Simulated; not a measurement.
PrHg:

```
CELL_PARAMETERS angstrom
3.79900 0.00000 0.00000
0.00000 3.79900 0.00000
0.00000 0.00000 3.79900
ATOMIC_POSITIONS crystal
Hg 0.00000 0.00000 0.00000
Pr 0.50000 0.50000 0.50000
```

Alike in all runs: program unnamed; functional PBE; potentials or basis built-in PAW; cutoff 420 eV (not typed: the program's choice for these potentials); k mesh 7 × 7 × 7; occupations fermi-dirac, width 0.05 eV.

The same cell was started in several ways:

| start | free energy over the lowest (meV/atom) | net moment (μB) | site or absolute moments (μB) | gap |
| --- | --- | --- | --- | --- |
| no spin polarisation | 415.8 | - | - | none (metal or under the smearing width) |
| collinear spin, ferromagnetic start of up to 2 μB | 0.0 | 2.58 | Hg +0.03; Pr +2.35 | none (metal or under the smearing width) |
| collinear spin, random start of up to 0.87 μB | 0.0 | 2.58 | Hg +0.03; Pr +2.35 | none (metal or under the smearing width) |

Allowing spin polarisation gains 416 meV/atom. A still lower state may exist.

Caveats: without U or exact exchange the f levels are misplaced, which can close gaps and shift moments and volumes; the magnetic or orbital state may not be the lowest (some runs).

Timing: 3 timed runs behind this (PBE single point; inputs of 2 atoms) took 0.89 to 61 s of wall time each, on 2 threads of Arm Neoverse V2. Launch command: `dft run input.yaml --threads 2 --pin off --max-ram 5632MiB --backend cpu --events-out ev --progress --plain --runs-dir out`. The hosts were shared, and the program was a development build.
